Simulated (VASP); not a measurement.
Runs of VASP 6.6.1 on YNiC2. The structure is orthorhombic, space group Amm2 (No. 38). The conventional cell has a = 3.611 Å, b = 4.486 Å, c = 5.982 Å, α = 90.00°, β = 90.00°, γ = 90.00°. Around Y (site symmetry mm2) lie 8 C at 2.64 to 2.67 Å and 6 Ni at 2.95 Å. Ni (site symmetry mm2) is surrounded by 4 C at 1.93 to 1.98 Å. Around C (site symmetry m) lie 1 C at 1.37 Å. The cell is a database's computed one.

| level | spin | k mesh | pressure (GPa) | moment (μB) | largest force (eV/Å) |
| --- | --- | --- | --- | --- | --- |
| rSCAN | collinear, ferromagnetic start | 7 × 8 × 8 | (a) | 0.00 | 0.19 |
| r2SCAN | collinear, ferromagnetic start, SOC | 5 × 6 × 6 | 0.1 | 0.00 | 0.10 |
| SCAN | collinear, ferromagnetic start, SOC | 5 × 6 × 6 | -1.1 | 0.00 | 0.27 |
| SCAN | collinear, ferromagnetic start | 7 × 8 × 8 | -1.1 | 0.00 | 0.19 |
| r2SCAN | collinear, ferromagnetic start | 7 × 8 × 8 | 0.1 | 0.00 | 0.03 |

Alike in all rows: task band structure; potentials or basis VASP PAW PBE potentials, release 64 (Y_sv, Ni, C); cell as given; cutoff (eV) 520; smearing fermi-dirac 0.05 eV.

Problem. Fill in the values left out.

Solution. (a) -0.7.

Caveats: the PAW data sets were made with another functional, which shifts forces and pressure a little.

Runs at the PBE level aren't shown here.

Wall time of the runs with 4 atoms in the input: r2SCAN band structure, 7.5 min; SCAN band structure, 9 min; rSCAN band structure, 9.2 min; SCAN band structure with spin-orbit coupling, 29 min; r2SCAN band structure with spin-orbit coupling, 29 min. They ran on one MPI rank of Intel Xeon 6975P-C (Granite Rapids). The times give a sense of scale, and aren't a controlled comparison. The hosts were shared with other jobs.
